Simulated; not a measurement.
# K3HS2O8: ⁴¹K NMR of the central transition

Cell: a computed structure from the Materials Project (it need not be an observed phase).

Space group C2/c (No. 15); a = 15.0110, b = 5.7769, c = 9.9482 Å, β = 102.85°.

| site | Wyckoff | site symmetry | x | y | z |
| --- | --- | --- | --- | --- | --- |
| K1 | 4e | 2 | 0.5000 | 0.2529 | 0.2500 |
| K3 | 8f | 1 | 0.6925 | 0.7295 | 0.1523 |
| H | 4b | -1 | 0.5000 | 0.0000 | 0.5000 |
| S | 8f | 1 | 0.3841 | 0.2236 | 0.5370 |
| O13 | 8f | 1 | 0.3457 | 0.0222 | 0.5968 |
| O17 | 8f | 1 | 0.8730 | 0.9415 | 0.6085 |
| O21 | 8f | 1 | 0.4888 | 0.8205 | 0.0582 |
| O25 | 8f | 1 | 0.3474 | 0.7603 | 0.8860 |

One atom of each set is listed; the run and its k-mesh use a cell of 28 atoms with edges of 8.04, 8.04, 9.95 Å.

Method: Kohn–Sham DFT, r2SCAN, plane waves and PAW, scalar-relativistic, 500 eV cutoff, Γ-centred 4×4×3 k-points, Fermi–Dirac smearing 0.02 eV.

⁴¹K has I = 3/2 and Q = 73.40 mb (Pyykkö 2018); at 16.4 T its Larmor frequency is ν₀ = 17.9 MHz. Only the quadrupole interaction is simulated: positions count from each site's isotropic chemical shift, and J coupling is left out, as are shift anisotropy and dipolar coupling, which fast spinning averages.

Question: Give C_Q, η, the quadrupolar product P_Q = |C_Q|(1 + η²/3)^½, the second-order isotropic shift and the breadth of the pattern (fast magic-angle spinning) for each K site.

Answer: 

```json
{"site": "K1", "first shell": "10 O at 2.75–3.14 Å", "C_Q (MHz)": "-2.93", "η": "0.32", "P_Q (MHz)": "2.98", "δ_QIS (ppm)": "-692", "breadth (kHz)": "28.5"}
{"site": "K3", "first shell": "10 O at 2.88–3.42 Å; also 3 K at 3.69–3.81 Å", "C_Q (MHz)": "1.36", "η": "0.36", "P_Q (MHz)": "1.39", "δ_QIS (ppm)": "-151", "breadth (kHz)": "6.26"}
```

δ_QIS = −(ν_Q²/30ν₀²)[I(I+1) − 3/4](1 + η²/3) × 10⁶ ppm with ν_Q = 3|C_Q|/[2I(2I−1)]; it falls as 1/B₀² in ppm, and the breadth as 1/B₀ in kHz.

The broadest static pattern spans 80 kHz. The table holds for spinning faster than that; slower spinning leaves sidebands.

The largest force is 0.5 eV/Å, so the atoms aren't at the calculated equilibrium and relaxing them would move these values.

Run time: the run behind this (28 atoms in its input) took 2.9 min (wall time) on one thread of Arm Neoverse V2. The command was `dft run input.yaml --threads 1 --pin off --max-ram 2560MiB --backend cpu --events-out ev --progress --plain --runs-dir out`. The host was shared, and the program was a development build.
